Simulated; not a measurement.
K2S under changes of volume

One of the cells (33.959 Å³/atom); the others are scaled copies at fixed shape and fractional positions:

```
CELL_PARAMETERS angstrom
0.00000 3.70694 3.70694
3.70694 0.00000 3.70694
3.70694 3.70694 0.00000
ATOMIC_POSITIONS crystal
K 0.25000 0.25000 0.25000
K 0.75000 0.75000 0.75000
S 0.00000 0.00000 0.00000
```

The cell is a database's computed one.

| Item | Value |
| --- | --- |
| Program | unnamed code |
| Functional | PBE |
| Potentials or basis | all-electron LAPW, scalar-relativistic |
| Cutoff | 130 eV (chosen from the basis error) |
| Basis error allowed | 0.001 eV/atom |
| k mesh | 6 × 6 × 6 |
| Occupations | fermi-dirac, width 0.05 eV |
| Spin | no spin polarisation |

```tsv
volume (Å³/atom)	energy over the lowest point (meV/atom)	pressure (GPa)	gap on the mesh (eV)
31.921	14.05	1.8	2.53
32.601	7.61	1.3	2.48
33.280	?	?	?
33.959	0.79	0.4	2.37
34.638	0.00	0.0	2.32
35.317	0.74	-0.3	2.27
35.997	2.84	-0.6	2.22
```

**Question.** What does the run at 33.280 Å³/atom give?

**Answer.** Energy over the lowest point 3.26 meV/atom; pressure 0.8 GPa; gap on the mesh 2.42 eV.

Worked out: A Birch-Murnaghan fit of order 3 (a polynomial in V^(-2/3)) to the other rows has its minimum at 34.64 Å³/atom with B0 = V·E''(V) = 18.3 GPa and B' = 4.3. It gives 3.26 meV/atom at 33.280 Å³/atom, against the run's 3.26, and -dE/dV = 0.8 GPa, against 0.8. A straight line through the other rows of the gap, of slope -2.59 eV per unit of ln V, gives 2.42 eV, against the run's 2.42.

Energies are extrapolated to zero smearing.

A mesh can miss the band edges.

Time and hardware: 7 timed runs behind this (PBE single point; inputs of 3 atoms) took 1.5 to 1.6 s of wall time each (median 1.5 s), on 2 threads of Arm Neoverse V2. Launch command: `dft run input.yaml --threads 2 --pin off --max-ram 6144MiB --backend cpu --events-out ev --progress --plain --runs-dir out`. The hosts were shared, so the times are rough. The program was a development build.
